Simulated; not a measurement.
**Rb3Sb: course of a relaxation**

Theory: DFT PBE, scalar-relativistic, plane waves, PAW. Settings: 420 eV cutoff, 8×8×8 k-mesh, Gaussian smearing of 0.02 eV, no spin polarisation.

What was changed in Cs3Sb: Cs → Rb on all its sites, cell and atoms relaxed.

Command:

```bash
dft run input.yaml --threads 1 --pin off --max-ram 2560MiB --backend cpu --events-out ev --progress --plain --runs-dir out
```

Input:

```yaml
crystal:
  lattice:
    - [0.0, 4.3884500181, 4.3884500181]
    - [4.3884500181, 0.0, 4.3884500181]
    - [4.3884500181, 4.3884500181, 0.0]
  atoms:
    - { symbol: Rb, position: [0.75, 0.75, 0.75] }
    - { symbol: Rb, position: [0.25, 0.25, 0.25] }
    - { symbol: Rb, position: [0.5, 0.5, 0.5] }
    - { symbol: Sb, position: [0.0, 0.0, 0.0] }
basis:
  ecutwfc: 420
kpoints:
  mp_grid: { grid: [8, 8, 8] }
hamiltonian:
  xc: pbe
scf:
  occupations: { method: gaussian, width: 0.02 }
output:
  forces: true
  stress: true
  eigenvalues: true
relax:
  adjacent_minimum: "off"
  f_tol: 0.01
  max_steps: 60
  cell: { stress_tol: 0.1 }
```

F is the free energy. Steps run on the plane waves of an earlier cell, but the last one, and at times one on the way, on a freshly chosen basis, so a repeated geometry can differ a little in energy.

Steps:

```tsv
step	F − F(1) (eV)	largest force component (eV/Å)	V (Å³/atom)	P (GPa)
1	0.0000	0.000	42.257	0.81
2	-0.0161	0.000	43.264	0.49
3	-0.0265	0.000	44.893	0.04
4	-0.0268	0.000	44.893	0.04
```

Relaxed structure:

```yaml
crystal:
  lattice:
    - [0.00000, 4.47783, 4.47783]
    - [4.47783, 0.00000, 4.47783]
    - [4.47783, 4.47783, 0.00000]
  atoms:
    - { symbol: Rb, position: [0.75000, 0.75000, 0.75000] }
    - { symbol: Rb, position: [0.25000, 0.25000, 0.25000] }
    - { symbol: Rb, position: [0.50000, 0.50000, 0.50000] }
    - { symbol: Sb, position: [0.00000, 0.00000, 0.00000] }
```

It takes space group Fm-3m (No. 225, cubic). Conventional cell: a = 8.956 Å, b = 8.956 Å, c = 8.956 Å, α = 90.00°, β = 90.00°, γ = 90.00°. Rb (site symmetry -43m) is surrounded by 4 Rb at 3.88 Å and 4 Sb at 3.88 Å. Rb (site symmetry m-3m) is surrounded by 8 Rb at 3.88 Å. Sb (site symmetry m-3m) has 8 Rb at 3.88 Å as nearest neighbours.

The run converged. Time: 22 s on 1 thread of Arm Neoverse V2, on a shared host, peak memory 0.46 GiB.